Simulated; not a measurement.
Crystal: SrNbO3.

```
CELL_PARAMETERS angstrom
4.06969 0.00000 0.00000
0.00000 4.06969 0.00000
0.00000 0.00000 4.06969
ATOMIC_POSITIONS crystal
Nb 0.00000 0.00000 0.00000
Sr 0.50000 0.50000 0.50000
O 0.50000 0.00000 0.00000
O 0.00000 0.00000 0.50000
O 0.00000 0.50000 0.00000
```

The cell comes from a database or a generator and needn't be the stable form of this composition.

Base run:

- Program: an electronic-structure code
- Functional: PBEsol
- Potentials or basis: built-in PAW
- Cutoff: 420 eV
- Density cutoff: 1680 eV
- k mesh: 7 × 7 × 7
- Occupations: fermi-dirac, width 0.05 eV
- Spin: no spin polarisation
- Hubbard terms: Nb d U = 3 eV

Its results: band gap on the k mesh none (metal or under the smearing width); pressure -6.0 GPa.

Problem. The run is repeated on the same cell with these changes: hubbard terms from Nb d U = 3 eV to none; hubbard projectors from ortho-atomic (the default) to none. What comes out?

Solution. Band gap on the k mesh none (metal or under the smearing width); pressure -6.8 GPa.

Caveats: an odd number of electrons without spin polarisation forces a metal; a magnetic or distorted state may lie lower; the PAW data sets come from PBE, with cores solved anew for the run's functional, which leaves a small shift of forces and pressure; U without spin polarisation on a metal has little footing (some runs).

Not every run made on this cell is shown here.

Of two timed runs behind this (inputs of 5 atoms), the shorter took 7.7 s of wall time and the longer 13 s, on 2 threads of Intel Xeon at 2.5 GHz (Skylake/Cascade Lake). Launch command: `dft run input.yaml --threads 2 --pin off --max-ram 5632MiB --backend cpu --events-out ev --progress --plain --runs-dir out`. The hosts were shared, and the program was a development build.
